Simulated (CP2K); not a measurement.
Wanted: the native input for a CP2K 2026.2 run.

| Quantity | Value |
| --- | --- |
| Task | single point |
| Functional | PBE |
| Potentials or basis | POTENTIAL_UZH W GTH-PBE-q14, N GTH-PBE-q5; TZVP-MOLOPT-PBE-GTH basis |
| Density cutoff | 6123 eV |
| k mesh | 10 × 10 × 7 |
| Occupations | fermi-dirac, width 0.05 eV |
| Spin | no spin polarisation |
| SCF solver | diagonalisation with k points |
| Quickstep method | GPW |
| EPS_DEFAULT | 1.0E-10 |
| EPS_SCF | 1.0E-6 |
| MAX_SCF | 100 |
| SCF_GUESS | ATOMIC |
| k points reduced by the point group | yes |
| Mesh centred on Gamma | yes |
| CHOLESKY | OFF |
| EPS_EIGVAL | 1.0E-7 |
| MIXING METHOD | BROYDEN_MIXING |
| MIXING ALPHA | 0.4 |
| NBUFFER | 8 |
| NGRIDS | 5 |
| Basis sets | W TZVP-MOLOPT-PBE-GTH-q14, N TZVP-MOLOPT-PBE-GTH-q5 |
| Potentials | W GTH-PBE-q14 of POTENTIAL_UZH, N GTH-PBE-q5 of POTENTIAL_UZH |
| ADDED_MOS | [15] |
| REL_CUTOFF (Ry) | 60 Ry |
| MIXING BETA (1/bohr) | 1.5 1/bohr |
| CUTOFF of the grids | 450 Ry |

WN2:

```xyz
3
Lattice="2.9164 0.0000 0.0000 -1.4582 2.5257 0.0000 0.0000 0.0000 3.9011" Properties=species:S:1:pos:R:3 pbc="T T T"
W     1.3959    0.8423    1.9452
N     0.0037   -0.0131    0.7233
N    -0.0049    0.0442    3.2133
```

The cell comes from a database or a generator and needn't be the stable form of this composition.

The cell isn't the ideal one: atoms moved at random, drawn with an rms of 0.05 Å.

One way to write it, as run:

wn2_scf.inp

```
&GLOBAL
  PROJECT wn2_scf
  RUN_TYPE ENERGY_FORCE
  PRINT_LEVEL LOW
&END GLOBAL
&FORCE_EVAL
  METHOD QS
  STRESS_TENSOR ANALYTICAL
  &DFT
    BASIS_SET_FILE_NAME BASIS_MOLOPT_UZH
    POTENTIAL_FILE_NAME POTENTIAL_UZH
    &MGRID
      CUTOFF 450
      REL_CUTOFF 60
      NGRIDS 5
    &END MGRID
    &QS
      METHOD GPW
      EPS_DEFAULT 1.0E-10
    &END QS
    &KPOINTS
      SCHEME MONKHORST-PACK 10 10 7
      GAMMA_CENTERED T
      SYMMETRY T
      SYMMETRY_BACKEND SPGLIB
    &END KPOINTS
    &SCF
      SCF_GUESS ATOMIC
      EPS_SCF 1.0E-6
      MAX_SCF 100
      ADDED_MOS 15
      CHOLESKY OFF
      EPS_EIGVAL 1.0E-7
      &DIAGONALIZATION ON
        ALGORITHM STANDARD
      &END DIAGONALIZATION
      &MIXING ON
        METHOD BROYDEN_MIXING
        ALPHA 0.4
        BETA 1.5
        NBUFFER 8
      &END MIXING
      &SMEAR ON
        METHOD FERMI_DIRAC
        ELECTRONIC_TEMPERATURE 580.23
      &END SMEAR
    &END SCF
    &XC
      &XC_FUNCTIONAL PBE
      &END XC_FUNCTIONAL
    &END XC
    &PRINT
      &KPOINTS ON
      &END KPOINTS
      &MULLIKEN ON
      &END MULLIKEN
      &MO ON
        ENERGIES T
        OCCUPATION_NUMBERS T
        &EACH
          QS_SCF 0
        &END EACH
        ADD_LAST NUMERIC
      &END MO
      &LOWDIN ON
      &END LOWDIN
      &HIRSHFELD ON
        SHAPE_FUNCTION DENSITY
      &END HIRSHFELD
    &END PRINT
  &END DFT
  &SUBSYS
    &CELL
      ABC 2.9164117219 2.9164117218 3.9011087300
      ALPHA_BETA_GAMMA 90.0000000000 90.0000000000 119.9999999997
      PERIODIC XYZ
    &END CELL
    &COORD
      SCALED
      W   0.6453770000 0.3334780000 0.4986270000
      N   -0.0013090000 -0.0051730000 0.1854070000
      N   0.0070770000 0.0174830000 0.8236930000
    &END COORD
    &KIND W
      BASIS_SET TZVP-MOLOPT-PBE-GTH-q14
      POTENTIAL GTH-PBE-q14
    &END KIND
    &KIND N
      BASIS_SET TZVP-MOLOPT-PBE-GTH-q5
      POTENTIAL GTH-PBE-q5
    &END KIND
    &PRINT
      &ATOMIC_COORDINATES ON
      &END ATOMIC_COORDINATES
      &CELL ON
      &END CELL
    &END PRINT
  &END SUBSYS
  &PRINT
    &FORCES ON
    &END FORCES
    &STRESS_TENSOR ON
    &END STRESS_TENSOR
  &END PRINT
&END FORCE_EVAL
```

Potentials or basis: POTENTIAL_UZH W GTH-PBE-q14, N GTH-PBE-q5; TZVP-MOLOPT-PBE-GTH basis.

The run is started by

```console
$ OMP_NUM_THREADS=1 cp2k.psmp -i wn2_scf.inp -o wn2_scf.out
```

It gave:

```yaml
Pressure: 2.0 GPa
Largest_force: 2.001 eV/Å
Band_gap_on_the_k_mesh: 1.20 eV, indirect (least direct gap 1.35 eV)
Mulliken_charges: W +1.12; N -0.56 e
Hirshfeld_charges: W +0.31; N -0.16, -0.15 e
```

Caveat: Mulliken charges move with the basis; spin-orbit coupling is left out, which moves the levels of the heavy elements; an odd mesh through Γ misses points on the zone boundary, where band edges often lie; the basis of atomic orbitals isn't converged, which shifts pressures, moduli and gaps.

It took 2.4 min on 1 thread of Intel(R) Xeon(R) Platinum 8488C (Sapphire Rapids), with other jobs on the host, peak memory 0.55 GiB.
